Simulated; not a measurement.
The system is Nb2O5.

```
Nb O
1.0
     6.50374   -1.92941    0.00000
     6.50374    1.92941    0.00000
    -0.05884    0.00000    4.01819
Nb O
2 5
Direct
  0.14652 0.14652 0.06806
  0.85348 0.85348 0.93194
  0.31490 0.31490 0.99457
  0.68510 0.68510 0.00543
  0.00000 0.00000 0.00000
  0.14904 0.14904 0.51563
  0.85096 0.85096 0.48437
```

The cell comes from a database or a generator and needn't be the stable form of this composition.

Base run:

| Item | Value |
| --- | --- |
| Program | unnamed code |
| Functional | PBE |
| Potentials or basis | built-in PAW |
| Cutoff | 420 eV (not typed: the program's choice for these potentials) |
| k mesh | 5 × 5 × 5 |
| Occupations | fermi-dirac, width 0.05 eV |
| Spin | no spin polarisation |
| Hubbard terms | Nb d U = 8 eV |

Its results: band gap on the k mesh 3.22 eV, indirect (least direct gap 3.89 eV); pressure 0.6 GPa; largest force 0.147 eV/Å.

Question: The run is repeated on the same cell with these changes: hubbard terms from Nb d U = 8 eV to Nb d U = 5 eV. What comes out?

Answer: Band gap on the k mesh 2.82 eV, indirect (least direct gap 3.46 eV); pressure -0.6 GPa; largest force 0.276 eV/Å.

Caveats: odd divisions of the mesh miss points on the zone boundary, where band edges often lie, so the gap on the mesh can be too wide.

A k mesh can miss the band edges.

Cost: two timed runs behind this (inputs of 7 atoms) took 9.2 s of wall time each, on 4 threads of Arm Neoverse V1. Launch command: `dft run input.yaml --threads 4 --pin off --max-ram 11264MiB --backend cpu --events-out ev --progress --plain --runs-dir out`. The hosts were shared, so the times are rough. The program was a development build.
